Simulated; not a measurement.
# Y2C: strain energy, fitted

Y2C, R-3m, a = 3.607 Å, c = 18.418 Å. The structure is a Materials Project entry; whether it is the stable form wasn't checked. The program: PBE, PAW, 420 eV, Γ-centred 12×12×2 mesh on 9 atoms, Gaussian smearing 0.10 eV; no spin polarisation. Series: equal strain along all axes, cell held, atoms relaxed; x is the strain in per cent. y is the free energy over the unstrained cell, V0 = 23.058 Å³/atom.

| x (%) | y (meV/atom) |
| --- | --- |
| -6.0 | ? |
| -4.0 | 72.12 |
| -2.0 | 17.29 |
| 0.0 | 0.00 |
| 2.0 | 15.18 |
| 4.0 | 57.85 |
| 6.0 | 123.20 |

**Question.** Fit y = c2 x² + c3 x³ to the other rows, turn c2 into a modulus, and predict the missing energy.

**Answer.** Least squares on the rows shown. y = 4.0698 x² − 0.10851 x³. In eV per unit strain² c2 is 40.70; the stiffness is B for this strain (E = 9/2 B V0 ε², shape held): 2 × 40.70 × 160.2 / (9 × 23.058) = 63 GPa. At x = -6.0 the fit asked for gives 169.95 meV/atom. The run gave 169.56 meV/atom, so the fit is 0.39 meV/atom too high, within twice the rms miss on the fitted rows (0.20 meV/atom).

Wall times with 9 atoms in the input, where recorded: PBE single point, 27 s; PBE relaxation (6 runs), 45 to 87 s each. They ran on one thread (processor not recorded). Each time covers all that its run computed. The program was a development build.
